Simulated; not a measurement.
**GaAs: what the functional changes**

Aim: hold the geometry of GaAs and change the functional (LDA, PBEsol, r²SCAN), with LAPW and PAW, to see how pressure and electronic structure move. Some runs scale the volume too.

Method: DFT, scalar-relativistic, functionals as named in each step.

**What was measured.**

From “Evidence of valence band perturbations in GaAsN/GaAs(001): A combined variable-angle spectroscopic ellipsometry and modulated photoreflectance investigation”, 2008, arxiv:0805.2212, for a bulk crystal of GaAs at 300 K: band gap 1.418 ± 0.005 eV (direct).

The runs below are set against these values where they give the same quantity.

**1. Starting point**

It takes space group F-43m (No. 216, cubic). Conventional cell: a = 5.654 Å, b = 5.654 Å, c = 5.654 Å, α = 90.00°, β = 90.00°, γ = 90.00°. Ga (site symmetry -43m) has 4 As at 2.45 Å as nearest neighbours. Around As (site symmetry -43m) lie 4 Ga at 2.45 Å.

As a file:

```xyz
2
Lattice="0.0000 2.8268 2.8268 2.8268 0.0000 2.8268 2.8268 2.8268 0.0000" Properties=species:S:1:pos:R:3 pbc="T T T"
Ga    0.0000    0.0000    0.0000
As    4.2403    4.2403    4.2403
```

Atoms are numbered in the order of the input: Ga1, As2.

**2. LDA, LAPW**

The input, input.yaml:

```yaml
crystal:
  lattice:
    - [0.0, 2.82685, 2.82685]
    - [2.82685, 0.0, 2.82685]
    - [2.82685, 2.82685, 0.0]
  atoms:
    - { symbol: Ga, position: [0.0, 0.0, 0.0] }
    - { symbol: As, position: [0.75, 0.75, 0.75] }
kpoints:
  mp_grid: { grid: [10, 10, 10] }
  band_path:
    path:
      - [0.0, 0.0, 0.0]
      - [-0.5, -0.5, 0.0]
      - [-0.375, -0.375, 0.25]
      - [-0.375, 0.0, 0.375]
      - [0.0, 0.0, 0.0]
      - [0.0, 0.0, 0.5]
      - [-0.5, -0.25, 0.25]
      - [-0.5, -0.5, 0.0]
    npoints: 5
scf:
  occupations: { method: fermi_dirac, width: 0.08 }
hamiltonian:
  xc: lda
  pseudopotentials: { kind: all_electron, lapw: { basis_error: 0.001 } }
output:
  forces: true
  stress: true
  eigenvalues: true
```

Log, cut to the lines that bear on the results:

```text
LAPW: plane waves up to 9.114 Å⁻¹, error target 1.0e-3 eV per atom; small_component_spin mean_spin; Ga in spheres of 1.234 Å, 21 of its electrons in bands, Dirac shells []; As in spheres of 1.214 Å, 23 of its electrons in bands, Dirac shells []
[...]
Pseudopotentials: kind: all_electron
Pseudopotential: Ga, LAPW, valence charge 21, Koelling and Harmon's equation, gaussian nucleus
Pseudopotential: As, LAPW, valence charge 23, Koelling and Harmon's equation, gaussian nucleus
Functional definition: SPW92
[...]
Crystal: 2 atoms, lattice volume = 45.179 Å³
Basis set: ecut = 316.4993263487275 eV, 561 PW (Γ), exchange–correlation at level 2
Bands: 27, of which v1, the nominal top of the filled ones, is band 22 counted from 1 (21 counted from 0)
Symmetry: 24 space group operations
Space group: F-43m (ITA 216), of the structure as read, at distance tolerance 3.6e-5 Å
k-points: 47 of 1000 (time reversal used)
[...]
SCF iter   1: F=—  HF=-114266.348694 eV  |F-HF|=—  |Δ(HF+E_count)|=         —  Δρ=3.01e-2  dr2=5.46e-1  ethr=1.24e-3  ⟨swp⟩=2.0  Hψ=7827  notcnv=0
[...]
the basis was enlarged: its passes take 30.7 KiB over the memory plan, 1 of 1 planned eigensolver slots
[...]
SCF iter   7: F=-114266.135168 eV  HF=-114266.135168 eV  |F-HF|=1.47e-9  |Δ(HF+E_count)|=   5.89e-7  Δρ=7.50e-6  dr2=1.83e-8  ethr=1.79e-9  ⟨swp⟩=2.2  Hψ=3538  notcnv=0
[...]
NSCF: frozen V_eff on 36 k-points
SCF converged after 7 iterations
Free energy (F): -114266.135168 eV
[...]
E sigma→0 (E₀):  -114266.134967 eV
Entropy (-TS):   -0.000402 eV (-0.201 meV/atom)
Fermi energy:    9.280093 eV
[...]
--- Forces (eV/Å), atoms counted from 1 ---
  atom   1  Ga     0.00000000    -0.00000000     0.00000000
  atom   2  As    -0.00000000     0.00000000     0.00000000
[...]
--- Stress (GPa, compression-positive) ---
       -1.838313      -0.000000      -0.000000
       -0.000000      -1.838313       0.000000
       -0.000000       0.000000      -1.838313
  P = ⅓ Tr σ = -1.8383 GPa (-18.383 kbar)
--- Band table (eV; the first three rows and the last of 47) ---
[...]
```

It took 21 s on 1 thread, shared host.

Read from it: pressure -1.84 GPa; gap 0.28 eV, direct at Γ.

**3. LDA, PAW**

Edit input.yaml of step 2 so:

```diff
@@ -25,3 +25,3 @@
   xc: lda
-  pseudopotentials: { kind: all_electron, lapw: { basis_error: 0.001 } }
+  pseudopotentials: { kind: paw }
 output:
@@ -30 +30,2 @@
   eigenvalues: true
+  efg: { contact_densities: true }
```

Log, cut to the lines that bear on the results:

```text
[...]
Pseudopotentials: kind: paw
Pseudopotential: Ga, paw, valence charge 13, recommended cutoff 420 eV (normal)
Pseudopotential: As, paw, valence charge 15, recommended cutoff 420 eV (normal)
Functional definition: SPW92
[...]
Crystal: 2 atoms, lattice volume = 45.179 Å³
Basis set: ecut = 420 eV, 893 PW (Γ)
Bands: 18, of which v1, the nominal top of the filled ones, is band 14 counted from 1 (13 counted from 0)
Symmetry: 24 space group operations
Space group: F-43m (ITA 216), of the structure as read, at distance tolerance 3.6e-5 Å
k-points: 47 of 1000 (time reversal used)
[...]
SCF iter   1: F=—  HF=-8481.292717 eV  |F-HF|=—  |Δ(HF+E_count)|=         —  Δρ=5.21e-3  dr2=8.28e-3  ethr=1.77e-3  ⟨swp⟩=5.5  Hψ=4034  notcnv=0
[...]
  atom   1  Ga    -0.00000000     0.00000000    -0.00000000
  atom   2  As     0.00000000    -0.00000000     0.00000000
[...]
--- Stress (GPa, compression-positive) ---
       -1.868651       0.000000      -0.000000
        0.000000      -1.868651       0.000000
       -0.000000       0.000000      -1.868651
  P = ⅓ Tr σ = -1.8687 GPa (-18.687 kbar)
--- PAW observables at the nuclei: V_zz in 10²¹ V/m², potentials from the cell's mean, atoms counted from 1 ---
  atom   1  Ga V_zz =    +0.000000   η = 0.0000   by run symmetry: forbidden
            electrostatic potential = -4130.671801 V   contact ρ = 186470.632698 e/Å³
  atom   2  As V_zz =    -0.000000   η = 0.0000   by run symmetry: forbidden
            electrostatic potential = -4514.382437 V   contact ρ = 234348.896283 e/Å³
--- Band table (eV; the first three rows and the last of 47) ---
  k-point 0: bands = ["-27.4252", "-27.4252", "-27.4252", "-27.4151", "-27.4151", "-7.0280", "-7.0280", "-7.0280", "-6.9499", "-6.9499", "-4.9133", "7.8695", "7.8695", "7.8695", "8.1541", "11.5572", "11.5572", "11.5572"]
[...]
```

Wall time 4.9 s (1 thread, shared host).

In short: pressure -1.87 GPa; gap 0.28 eV, direct at Γ.

**4. LDA, LAPW, volume × 1.04**

The input, input.yaml:

```yaml
crystal:
  lattice:
    - [0.0, 2.8640496607, 2.8640496607]
    - [2.8640496607, 0.0, 2.8640496607]
    - [2.8640496607, 2.8640496607, 0.0]
  atoms:
    - { symbol: Ga, position: [0.0, 0.0, 0.0] }
    - { symbol: As, position: [0.75, 0.75, 0.75] }
kpoints:
  mp_grid: { grid: [10, 10, 10] }
scf:
  occupations: { method: fermi_dirac, width: 0.08 }
hamiltonian:
  xc: lda
  pseudopotentials: { kind: all_electron, lapw: { basis_error: 0.001 } }
output:
  forces: true
  stress: true
  eigenvalues: true
```

Log, cut to the lines that bear on the results:

```text
LAPW: plane waves up to 8.965 Å⁻¹, error target 1.0e-3 eV per atom; small_component_spin mean_spin; Ga in spheres of 1.251 Å, 21 of its electrons in bands, Dirac shells []; As in spheres of 1.230 Å, 23 of its electrons in bands, Dirac shells []
[...]
Pseudopotentials: kind: all_electron
Pseudopotential: Ga, LAPW, valence charge 21, Koelling and Harmon's equation, gaussian nucleus
Pseudopotential: As, LAPW, valence charge 23, Koelling and Harmon's equation, gaussian nucleus
Functional definition: SPW92
[...]
Crystal: 2 atoms, lattice volume = 46.986 Å³
Basis set: ecut = 306.1948839983858 eV, 537 PW (Γ), exchange–correlation at level 2
Bands: 27, of which v1, the nominal top of the filled ones, is band 22 counted from 1 (21 counted from 0)
Symmetry: 24 space group operations
Space group: F-43m (ITA 216), of the structure as read, at distance tolerance 3.6e-5 Å
[...]
SCF iter   1: F=—  HF=-114266.303334 eV  |F-HF|=—  |Δ(HF+E_count)|=         —  Δρ=2.87e-2  dr2=5.25e-1  ethr=1.19e-3  ⟨swp⟩=2.0  Hψ=7833  notcnv=0
[...]
the basis was enlarged: its passes take 30.1 KiB over the memory plan, 1 of 1 planned eigensolver slots
[...]
SCF iter   7: F=-114266.100866 eV  HF=-114266.100866 eV  |F-HF|=3.93e-10  |Δ(HF+E_count)|=   4.95e-7  Δρ=7.03e-6  dr2=1.73e-8  ethr=1.78e-9  ⟨swp⟩=2.3  Hψ=3542  notcnv=0
[...]
SCF converged after 7 iterations
Free energy (F): -114266.100866 eV
[...]
E sigma→0 (E₀):  -114266.100523 eV
Entropy (-TS):   -0.000685 eV (-0.343 meV/atom)
Fermi energy:    8.643168 eV
[...]
--- Forces (eV/Å), atoms counted from 1 ---
  atom   1  Ga     0.00000000    -0.00000000     0.00000000
  atom   2  As    -0.00000000     0.00000000    -0.00000000
[...]
--- Stress (GPa, compression-positive) ---
       -4.146635      -0.000000      -0.000000
       -0.000000      -4.146635       0.000000
       -0.000000       0.000000      -4.146635
  P = ⅓ Tr σ = -4.1466 GPa (-41.466 kbar)
--- Band table (eV; the first three rows and the last of 47) ---
[...]
```

Run time: 18 s. Hardware: 1 thread, shared host.

This run gives: pressure -4.15 GPa; no gap.

**5. LDA, PAW, volume × 1.04**

Edit input.yaml of step 4 so:

```diff
@@ -14,3 +14,3 @@
   xc: lda
-  pseudopotentials: { kind: all_electron, lapw: { basis_error: 0.001 } }
+  pseudopotentials: { kind: paw }
 output:
@@ -19 +19,2 @@
   eigenvalues: true
+  efg: { contact_densities: true }
```

Log, cut to the lines that bear on the results:

```text
[...]
Pseudopotentials: kind: paw
Pseudopotential: Ga, paw, valence charge 13, recommended cutoff 420 eV (normal)
Pseudopotential: As, paw, valence charge 15, recommended cutoff 420 eV (normal)
Functional definition: SPW92
[...]
Crystal: 2 atoms, lattice volume = 46.986 Å³
Basis set: ecut = 420 eV, 941 PW (Γ)
Bands: 18, of which v1, the nominal top of the filled ones, is band 14 counted from 1 (13 counted from 0)
Symmetry: 24 space group operations
Space group: F-43m (ITA 216), of the structure as read, at distance tolerance 3.6e-5 Å
k-points: 47 of 1000 (time reversal used)
[...]
SCF iter   1: F=—  HF=-8481.258228 eV  |F-HF|=—  |Δ(HF+E_count)|=         —  Δρ=5.27e-3  dr2=9.31e-3  ethr=1.77e-3  ⟨swp⟩=5.6  Hψ=4007  notcnv=0
[...]
  atom   1  Ga    -0.00000000     0.00000000    -0.00000000
  atom   2  As     0.00000000    -0.00000000    -0.00000000
[...]
--- Stress (GPa, compression-positive) ---
       -4.175549      -0.000000      -0.000000
       -0.000000      -4.175549       0.000000
       -0.000000       0.000000      -4.175549
  P = ⅓ Tr σ = -4.1755 GPa (-41.755 kbar)
--- PAW observables at the nuclei: V_zz in 10²¹ V/m², potentials from the cell's mean, atoms counted from 1 ---
  atom   1  Ga V_zz =    -0.000000   η = 0.0000   by run symmetry: forbidden
            electrostatic potential = -4130.136350 V   contact ρ = 186471.462013 e/Å³
  atom   2  As V_zz =    -0.000000   η = 0.0000   by run symmetry: forbidden
            electrostatic potential = -4513.831687 V   contact ρ = 234350.795965 e/Å³
--- Band table (eV; the first three rows and the last of 47) ---
  k-point 0: bands = ["-27.9061", "-27.9061", "-27.9061", "-27.8974", "-27.8974", "-7.4820", "-7.4820", "-7.4820", "-7.4130", "-7.4130", "-5.1611", "7.3465", "7.3489", "7.3489", "7.3489", "11.0233", "11.0233", "11.0233"]
[...]
```

Wall time 4.1 s (1 thread, shared host).

In short: pressure -4.18 GPa; no gap.

**6. PBEsol, LAPW**

The input, input.yaml:

```yaml
crystal:
  lattice:
    - [0.0, 2.82685, 2.82685]
    - [2.82685, 0.0, 2.82685]
    - [2.82685, 2.82685, 0.0]
  atoms:
    - { symbol: Ga, position: [0.0, 0.0, 0.0] }
    - { symbol: As, position: [0.75, 0.75, 0.75] }
kpoints:
  mp_grid: { grid: [10, 10, 10] }
  band_path:
    path:
      - [0.0, 0.0, 0.0]
      - [-0.5, -0.5, 0.0]
      - [-0.375, -0.375, 0.25]
      - [-0.375, 0.0, 0.375]
      - [0.0, 0.0, 0.0]
      - [0.0, 0.0, 0.5]
      - [-0.5, -0.25, 0.25]
      - [-0.5, -0.5, 0.0]
    npoints: 5
scf:
  occupations: { method: fermi_dirac, width: 0.08 }
hamiltonian:
  xc: pbesol
  pseudopotentials: { kind: all_electron, lapw: { basis_error: 0.001 } }
output:
  forces: true
  stress: true
  eigenvalues: true
```

Log, cut to the lines that bear on the results:

```text
LAPW: plane waves up to 9.108 Å⁻¹, error target 1.0e-3 eV per atom; small_component_spin mean_spin; Ga in spheres of 1.234 Å, 21 of its electrons in bands, Dirac shells []; As in spheres of 1.214 Å, 23 of its electrons in bands, Dirac shells []
[...]
Pseudopotentials: kind: all_electron
Pseudopotential: Ga, LAPW, valence charge 21, Koelling and Harmon's equation, gaussian nucleus
Pseudopotential: As, LAPW, valence charge 23, Koelling and Harmon's equation, gaussian nucleus
Functional definition: PBEsol
[...]
Crystal: 2 atoms, lattice volume = 45.179 Å³
Basis set: ecut = 316.0543304737369 eV, 561 PW (Γ), exchange–correlation at level 2
Bands: 27, of which v1, the nominal top of the filled ones, is band 22 counted from 1 (21 counted from 0)
Symmetry: 24 space group operations
Space group: F-43m (ITA 216), of the structure as read, at distance tolerance 3.6e-5 Å
[...]
the basis was enlarged: its passes take 96.5 KiB over the memory plan, 1 of 1 planned eigensolver slots
[...]
SCF iter   7: F=-114341.510315 eV  HF=-114341.510315 eV  |F-HF|=5.19e-8  |Δ(HF+E_count)|=   9.79e-7  Δρ=9.97e-6  dr2=3.88e-8  ethr=2.75e-9  ⟨swp⟩=3.0  Hψ=3699  notcnv=0
[...]
NSCF: frozen V_eff on 36 k-points
SCF converged after 7 iterations
Free energy (F): -114341.510315 eV
[...]
E sigma→0 (E₀):  -114341.510208 eV
Entropy (-TS):   -0.000213 eV (-0.106 meV/atom)
Fermi energy:    9.527713 eV
[...]
--- Forces (eV/Å), atoms counted from 1 ---
  atom   1  Ga     0.00000000    -0.00000000    -0.00000000
  atom   2  As    -0.00000000     0.00000000    -0.00000000
[...]
--- Stress (GPa, compression-positive) ---
        0.214287      -0.000000      -0.000000
       -0.000000       0.214287       0.000000
       -0.000000       0.000000       0.214287
  P = ⅓ Tr σ = 0.2143 GPa (2.143 kbar)
--- Band table (eV; the first three rows and the last of 47) ---
[...]
```

Wall time 22 s (1 thread, shared host).

This run gives: pressure 0.21 GPa; gap 0.45 eV, direct at Γ.

**7. PBEsol, PAW**

Edit input.yaml of step 6 so:

```diff
@@ -25,3 +25,3 @@
   xc: pbesol
-  pseudopotentials: { kind: all_electron, lapw: { basis_error: 0.001 } }
+  pseudopotentials: { kind: paw }
 output:
@@ -30 +30,2 @@
   eigenvalues: true
+  efg: { contact_densities: true }
```

Log, cut to the lines that bear on the results:

```text
[...]
Pseudopotentials: kind: paw
Pseudopotential: Ga, paw, valence charge 13, recommended cutoff 420 eV (normal)
Pseudopotential: As, paw, valence charge 15, recommended cutoff 420 eV (normal)
Functional definition: PBEsol
[...]
Crystal: 2 atoms, lattice volume = 45.179 Å³
Basis set: ecut = 420 eV, 893 PW (Γ), exchange–correlation on 54×54×54 points (8 copies of the dense FFT grid, shifted against one another)
Bands: 18, of which v1, the nominal top of the filled ones, is band 14 counted from 1 (13 counted from 0)
Symmetry: 24 space group operations
Space group: F-43m (ITA 216), of the structure as read, at distance tolerance 3.6e-5 Å
k-points: 47 of 1000 (time reversal used)
[...]
SCF iter   1: F=—  HF=-8556.862151 eV  |F-HF|=—  |Δ(HF+E_count)|=         —  Δρ=3.35e-3  dr2=8.15e-3  ethr=1.77e-3  ⟨swp⟩=5.5  Hψ=4043  notcnv=0
[...]
  atom   1  Ga    -0.00000000     0.00000000    -0.00000000
  atom   2  As     0.00000000     0.00000000    -0.00000000
[...]
--- Stress (GPa, compression-positive) ---
        0.205919      -0.000000      -0.000000
        0.000000       0.205919       0.000000
       -0.000000       0.000000       0.205919
  P = ⅓ Tr σ = 0.2059 GPa (2.059 kbar)
--- PAW observables at the nuclei: V_zz in 10²¹ V/m², potentials from the cell's mean, atoms counted from 1 ---
  atom   1  Ga V_zz =    +0.000000   η = 0.0000   by run symmetry: forbidden
            electrostatic potential = -4130.626574 V   contact ρ = 187049.414192 e/Å³
  atom   2  As V_zz =    +0.000000   η = 0.0000   by run symmetry: forbidden
            electrostatic potential = -4514.325938 V   contact ρ = 235050.367401 e/Å³
--- Band table (eV; the first three rows and the last of 47) ---
  k-point 0: bands = ["-27.1202", "-27.1202", "-27.1202", "-27.1102", "-27.1102", "-6.7331", "-6.7331", "-6.7331", "-6.6537", "-6.6537", "-4.7029", "8.0495", "8.0495", "8.0495", "8.4915", "11.7505", "11.7505", "11.7505"]
[...]
```

Wall time 5.7 s (1 thread, shared host).

In short: pressure 0.21 GPa; gap 0.44 eV, direct at Γ.

**8. PBEsol, LAPW, volume × 0.96**

The input, input.yaml:

```yaml
crystal:
  lattice:
    - [0.0, 2.7886446409, 2.7886446409]
    - [2.7886446409, 0.0, 2.7886446409]
    - [2.7886446409, 2.7886446409, 0.0]
  atoms:
    - { symbol: Ga, position: [0.0, 0.0, 0.0] }
    - { symbol: As, position: [0.75, 0.75, 0.75] }
kpoints:
  mp_grid: { grid: [10, 10, 10] }
scf:
  occupations: { method: fermi_dirac, width: 0.08 }
hamiltonian:
  xc: pbesol
  pseudopotentials: { kind: all_electron, lapw: { basis_error: 0.001 } }
output:
  forces: true
  stress: true
  eigenvalues: true
```

Log, cut to the lines that bear on the results:

```text
LAPW: plane waves up to 9.265 Å⁻¹, error target 1.0e-3 eV per atom; small_component_spin mean_spin; Ga in spheres of 1.217 Å, 21 of its electrons in bands, Dirac shells []; As in spheres of 1.198 Å, 23 of its electrons in bands, Dirac shells []
[...]
Pseudopotentials: kind: all_electron
Pseudopotential: Ga, LAPW, valence charge 21, Koelling and Harmon's equation, gaussian nucleus
Pseudopotential: As, LAPW, valence charge 23, Koelling and Harmon's equation, gaussian nucleus
Functional definition: PBEsol
[...]
Crystal: 2 atoms, lattice volume = 43.372 Å³
Basis set: ecut = 327.0768508669525 eV, 561 PW (Γ), exchange–correlation at level 2
Bands: 27, of which v1, the nominal top of the filled ones, is band 22 counted from 1 (21 counted from 0)
Symmetry: 24 space group operations
Space group: F-43m (ITA 216), of the structure as read, at distance tolerance 3.5e-5 Å
[...]
SCF iter   1: F=—  HF=-114341.683162 eV  |F-HF|=—  |Δ(HF+E_count)|=         —  Δρ=3.13e-2  dr2=5.47e-1  ethr=1.24e-3  ⟨swp⟩=2.0  Hψ=7820  notcnv=0
[...]
the basis was enlarged: its passes take 96.2 KiB over the memory plan, 1 of 1 planned eigensolver slots
[...]
SCF iter   7: F=-114341.490890 eV  HF=-114341.490890 eV  |F-HF|=5.00e-8  |Δ(HF+E_count)|=   8.26e-7  Δρ=1.06e-5  dr2=3.99e-8  ethr=2.74e-9  ⟨swp⟩=3.0  Hψ=3689  notcnv=0
[...]
SCF converged after 7 iterations
Free energy (F): -114341.490890 eV
[...]
E sigma→0 (E₀):  -114341.490864 eV
Entropy (-TS):   -0.000052 eV (-0.026 meV/atom)
Fermi energy:    10.282355 eV
[...]
--- Forces (eV/Å), atoms counted from 1 ---
  atom   1  Ga     0.00000000    -0.00000000    -0.00000000
  atom   2  As    -0.00000000     0.00000000    -0.00000000
[...]
--- Stress (GPa, compression-positive) ---
        3.357799      -0.000000      -0.000000
       -0.000000       3.357799       0.000000
       -0.000000       0.000000       3.357799
  P = ⅓ Tr σ = 3.3578 GPa (33.578 kbar)
--- Band table (eV; the first three rows and the last of 47) ---
[...]
```

It took 19 s on 1 thread, shared host.

In short: pressure 3.36 GPa; gap on the k mesh 0.75 eV.

**9. PBEsol, PAW, volume × 0.96**

Edit input.yaml of step 8 so:

```diff
@@ -14,3 +14,3 @@
   xc: pbesol
-  pseudopotentials: { kind: all_electron, lapw: { basis_error: 0.001 } }
+  pseudopotentials: { kind: paw }
 output:
@@ -19 +19,2 @@
   eigenvalues: true
+  efg: { contact_densities: true }
```

Log, cut to the lines that bear on the results:

```text
[...]
Pseudopotentials: kind: paw
Pseudopotential: Ga, paw, valence charge 13, recommended cutoff 420 eV (normal)
Pseudopotential: As, paw, valence charge 15, recommended cutoff 420 eV (normal)
Functional definition: PBEsol
[...]
Crystal: 2 atoms, lattice volume = 43.372 Å³
Basis set: ecut = 420 eV, 869 PW (Γ), exchange–correlation on 54×54×54 points (8 copies of the dense FFT grid, shifted against one another)
Bands: 18, of which v1, the nominal top of the filled ones, is band 14 counted from 1 (13 counted from 0)
Symmetry: 24 space group operations
Space group: F-43m (ITA 216), of the structure as read, at distance tolerance 3.5e-5 Å
k-points: 47 of 1000 (time reversal used)
[...]
SCF iter   1: F=—  HF=-8556.842667 eV  |F-HF|=—  |Δ(HF+E_count)|=         —  Δρ=3.31e-3  dr2=7.33e-3  ethr=1.77e-3  ⟨swp⟩=5.5  Hψ=4053  notcnv=0
[...]
  atom   1  Ga    -0.00000000    -0.00000000     0.00000000
  atom   2  As     0.00000000    -0.00000000     0.00000000
[...]
--- Stress (GPa, compression-positive) ---
        3.350806      -0.000000      -0.000000
       -0.000000       3.350806       0.000000
        0.000000       0.000000       3.350806
  P = ⅓ Tr σ = 3.3508 GPa (33.508 kbar)
--- PAW observables at the nuclei: V_zz in 10²¹ V/m², potentials from the cell's mean, atoms counted from 1 ---
  atom   1  Ga V_zz =    +0.000000   η = 0.0000   by run symmetry: forbidden
            electrostatic potential = -4131.205736 V   contact ρ = 187048.886725 e/Å³
  atom   2  As V_zz =    +0.000000   η = 0.0000   by run symmetry: forbidden
            electrostatic potential = -4514.921684 V   contact ρ = 235048.652120 e/Å³
--- Band table (eV; the first three rows and the last of 47) ---
  k-point 0: bands = ["-26.6034", "-26.6034", "-26.6034", "-26.5918", "-26.5918", "-6.2447", "-6.2447", "-6.2447", "-6.1547", "-6.1547", "-4.4382", "8.6164", "8.6164", "8.6164", "9.3655", "12.3262", "12.3262", "12.3262"]
[...]
```

Wall time 4.3 s (1 thread, shared host).

Result: pressure 3.35 GPa; gap on the k mesh 0.75 eV.

(Part 1 of 2 ends here.)
